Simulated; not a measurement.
# CuO (P-1): equation of state

How stiff is CuO in PBE, and what volume does it want? The cell is scaled to several volumes.

All numbers are computed with an electronic-structure code; they aren't measurements. Logs are shortened: lines on timing, memory, paths and dates and some standing lists are left out, and cuts for length are marked.

### 1 Starting point

The typed cell holds 4 atoms: a = 2.880 Å, b = 2.880 Å, c = 5.176 Å, α = 89.81°, β = 89.81°, γ = 89.22°.

The cell comes from a database or a generator and needn't be the stable form of this composition.

### 2 Equation of state, PBE

Potentials or basis: all-electron LAPW, scalar-relativistic.

This step only gathers the single runs of the series.

Results:

```
Equilibrium volume                        : 11.11 Å³/atom
Bulk modulus at fixed shape and positions : 152 GPa
Pressure derivative of the bulk modulus   : 4.7
```

Energy against volume, from the lowest point:
```csv
volume (Å³/atom),energy (meV/atom)
10.085,54.25
10.300,32.61
10.515,16.96
10.729,6.67
10.944,1.18
11.158,0.00
11.373,2.67
```

Caveat: the cell was scaled at fixed shape and fractional positions, which overstates the stiffness of a crystal with free parameters, most of all of layers and chains; the run has no spin polarisation.

The PBE equation of state behind this (4 atoms in its input) took 7.5 min of wall time on 2 threads of Arm Neoverse V2. The host was shared, so the time is rough. The program was a development build.
